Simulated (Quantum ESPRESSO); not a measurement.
The system is Cu3Pt.

```
Pt Cu
1.0
     3.71000    0.00000    0.00000
     0.00000    3.71000    0.00000
     0.00000    0.00000    3.71000
Pt Cu
1 3
Direct
  0.00000 0.00000 0.00000
  0.50000 0.50000 0.00000
  0.50000 0.00000 0.50000
  0.00000 0.50000 0.50000
```

| Item | Value |
| --- | --- |
| Program | Quantum ESPRESSO 7.5 |
| Task | single point |
| Functional | PBEsol |
| Potentials or basis | GBRV 1.5 PBEsol |
| Cutoff | 762 eV |
| Density cutoff | 6095 eV |
| k mesh | 7 × 7 × 7 |
| Occupations | fermi-dirac, width 0.05 eV |
| Spin | no spin polarisation |

On this cell: pressure -6.2 GPa; largest force zero by symmetry; band gap on the k mesh none (metal or under the smearing width).

The same run follows on a disturbed copy (atoms moved at random, drawn with an rms of 0.05 Å):

```
CELL_PARAMETERS angstrom
3.71000 0.00000 0.00000
0.00000 3.71000 0.00000
0.00000 0.00000 3.71000
ATOMIC_POSITIONS crystal
Pt 0.00871 0.99377 0.99237
Cu 0.50309 0.50431 0.00551
Cu 0.48735 0.00597 0.50376
Cu 0.01087 0.50493 0.52404
```

Q: What does the disturbed cell give?

A: The energy (extrapolated to zero smearing) moves by +20.6 meV/atom; pressure -5.1 GPa; largest force 1.109 eV/Å; band gap on the k mesh none (metal or under the smearing width).

Forces in eV/Å, atoms in the order of the input:
```
Pt  -0.537  0.443  0.863
Cu   0.200 -0.193  0.152
Cu   0.609 -0.018 -0.244
Cu  -0.272 -0.232 -0.770
```

Stress tensor (GPa, compression positive):
```
-5.45 -0.07 -0.33
-0.07 -4.89  0.51
-0.33  0.51 -5.06
```

Time and hardware: of two timed runs behind this (PBEsol single point; inputs of 4 atoms), the shorter took 41 s of wall time and the longer 4.8 min, on 2 MPI ranks of Arm Neoverse V1. Launch command of the longer: `OMP_NUM_THREADS=1 mpirun -n 2 pw.x -nk 2 -in pw.in > pw.out`. The hosts were shared with other jobs.
